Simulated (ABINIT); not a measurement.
**Ta2C in ABINIT: the effect of potentials**

Crystal: Ta2C.

```
Ta C
1.0
     3.10590    0.00000    0.00000
    -1.55295    2.68979    0.00000
     0.00000    0.00000    4.94640
Ta C
2 1
Direct
  0.66667 0.33333 0.74799
  0.33333 0.66667 0.25201
  0.00000 0.00000 0.00000
```

Alike in all runs:

| Quantity | Value |
| --- | --- |
| Program | ABINIT 10.8.3 (patched build) |
| Task | single point |
| Functional | PBEsol |
| k mesh | 8 × 8 × 5 |
| Occupations | fermi-dirac, width 0.05 eV |
| Spin | no spin polarisation |

One run gave: pressure -2.9 GPa; largest force 0.10 eV/Å. Which potentials did it use?
A. PseudoDojo NC SR PBEsol v0.4.1 standard
B. JTH PAW PBE v2.0
C. PseudoDojo NC SR PBEsol v0.4 stringent

B.

```tsv
potentials	cutoff	pressure (GPa)	largest force (eV/Å)
PseudoDojo NC SR PBEsol v0.4.1 standard	1116 eV	-3.0	0.06
PseudoDojo NC SR PBEsol v0.4 stringent	1796 eV	-3.4	0.07
JTH PAW PBE v2.0	517 eV	-2.9	0.10
```

Caveats: the PAW data sets were made with another functional, which shifts forces and pressure a little (some runs).

The runs don't all hold the same shells in valence.

Runs at the PBE level aren't shown here.

Run times: 3 timed runs behind this (PBEsol single point; inputs of 3 atoms) needed 70 s to 16 min of wall time each, on one thread of Intel Xeon Platinum 8259CL (Skylake/Cascade Lake). Launch command: `abinit run.abi > log 2>&1`. The hosts were shared with other jobs.
